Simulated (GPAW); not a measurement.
Crystal: TaN.

```xyz
2
Lattice="0.0000 2.2113 2.2113 2.2113 0.0000 2.2113 2.2113 2.2113 0.0000" Properties=species:S:1:pos:R:3 pbc="T T T"
Ta    2.2113    2.2113    2.2113
N     0.0000    0.0000    0.0000
```

The cell comes from a database or a generator and needn't be the stable form of this composition.

- Program: GPAW 26.7.0
- Task: relaxation of cell and atoms
- Functional: PBEsol
- Dispersion: D4
- Potentials or basis: PAW data sets generated in the run's folder for this functional
- Cutoff: 800 eV
- Basis: pw
- k mesh: 10 × 10 × 10
- Occupations: fermi-dirac, width 0.05 eV
- Spin: no spin polarisation

At the start: pressure -13.9 GPa; volume 10.81 Å³/atom.

Task: How do energy, volume and symmetry change on relaxing?

Result: Over 4 steps the energy falls by 18.1 meV/atom and the volume is 10.37 Å³/atom (-4.1 %); space group Fm-3m (No. 225, to 0.05 Å).

The path:
| step | energy change (eV) | largest force (eV/Å) | pressure (GPa) | volume (Å³) |
| --- | --- | --- | --- | --- |
| 1 | 0.0000 | 0.0000 | -13.87 | 21.63 |
| 2 | -0.0272 | 0.0000 | -7.50 | 21.20 |
| 3 | -0.0361 | 0.0000 | 0.41 | 20.72 |
| 4 | -0.0362 | 0.0000 | -0.01 | 20.75 |

Final structure:
```
Ta N
1.0
     0.00000    2.18090    2.18090
     2.18090    0.00000    2.18090
     2.18090    2.18090    0.00000
Ta N
1 1
Direct
  0.50000 0.50000 0.50000
  0.00000 0.00000 0.00000
```

Caveat: the real-space grid changes only in steps as the cell moves; pairwise dispersion overbinds metals, which lowers pressure and volume.

Time and hardware: the PBEsol+D4 cell relaxation behind this (2 atoms in its input) took 2.2 min on one thread of Arm Neoverse V2. The host was shared with other jobs, which can slow a run.
